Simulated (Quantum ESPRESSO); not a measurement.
The system is BW.

```
W B
1.0
     1.58091   -4.24112    0.00000
     1.58091    4.24112    0.00000
     0.00000    0.00000    3.09513
W B
2 2
Cartesian
  1.5809 3.0145 0.7738
  1.5809 -3.0145 2.3213
  1.5809 0.5176 0.7738
  1.5809 -0.5176 2.3213
```

The cell comes from a database or a generator and needn't be the stable form of this composition.

Base run:

- Program: Quantum ESPRESSO 7.5
- Functional: PBEsol
- Potentials or basis: GBRV 1.5 PBEsol
- Cutoff: 762 eV
- Density cutoff: 6095 eV
- k mesh: 9 × 9 × 9
- Occupations: fermi-dirac, width 0.05 eV
- Spin: no spin polarisation
- Hubbard terms: W d U = 1 eV

Its results: band gap on the k mesh none (metal or under the smearing width); pressure -5.9 GPa; largest force 0.089 eV/Å.

Question: The run is repeated on the same cell with these changes: hubbard terms from W d U = 1 eV to W d U = 8 eV. What comes out?

Answer: Band gap on the k mesh none (metal or under the smearing width); pressure -22.9 GPa; largest force 0.459 eV/Å.

Caveats: U without spin polarisation on a metal has little footing; the U is typed as a test and isn't derived for this compound.

Not every run made on this cell is shown here.

Run times: of two timed runs behind this (PBEsol+U single point; inputs of 4 atoms), the shorter took 81 s of wall time and the longer 95 s, on 2 MPI ranks of Arm Neoverse V2. Launch command of the longer: `OMP_NUM_THREADS=1 mpirun -n 2 pw.x -nk 2 -in pw.in > pw.out`. The hosts were shared, so the times are rough.
